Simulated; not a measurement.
Runs of the program on TaSe2. Symmetry: P6_3/mmc, No. 194, hexagonal system. Conventional cell: a = 3.430 Å, b = 3.430 Å, c = 12.710 Å, α = 90.00°, β = 90.00°, γ = 120.00°. Ta (site symmetry -6m2) is surrounded by 6 Se at 2.60 Å. Se (site symmetry 3m) is surrounded by 3 Ta at 2.60 Å.

```tsv
task	level	spin	cell	points for each segment of the path	gap on the mesh (eV)	pressure (GPa)	relaxed volume (Å³/atom)	largest force (eV/Å)
single point	PBE	off	as given	-	none	3.1	-	0.08
relaxation of cell and atoms	BLYP+D4	off	relaxed	-	none	0.0	(a)	-
band structure	PBE	off	as given	14	none	3.1	-	0.08
relaxation of cell and atoms	BLYP+D3(BJ)	off	relaxed	-	none	0.0	20.77	-
band structure	PBE	SOC, no magnetisation	as given	14	none	3.1	-	0.09
```

Alike in all rows: potentials or basis built-in PAW; k mesh 7 × 7 × 2; cutoff (eV) 420; smearing fermi-dirac 0.05 eV.

Fill in the values left out.

(a) 22.06.

Caveats: this functional lacks dispersion, which binds the layers, so the pressure and a relaxed spacing across them are unreliable (some runs); the plane-wave basis is chosen anew once the cell has moved, so the energies of steps on either side of that aren't comparable (some runs); the PAW data sets come from PBE, with cores solved anew for the run's functional, which leaves a small shift of forces and pressure (some runs); spin-orbit coupling is left out, which moves the levels of the heavy elements (some runs).

A k mesh can miss the band edges, and rows without SOC leave out spin-orbit coupling on Se, Ta.

A gap of «none» marks a metal or a gap under the smearing width.

Wall time of the runs with 6 atoms in the input: PBE single point, 3.5 s; PBE band structure, 22 s; BLYP+D3(BJ) cell relaxation, 25 s; BLYP+D4 cell relaxation, 31 s; PBE band structure with spin-orbit coupling, 3.8 min. They ran on 2 threads of Arm Neoverse V1. The times give a sense of scale, and aren't a controlled comparison. The hosts were shared, so the times are rough. The program was a development build.
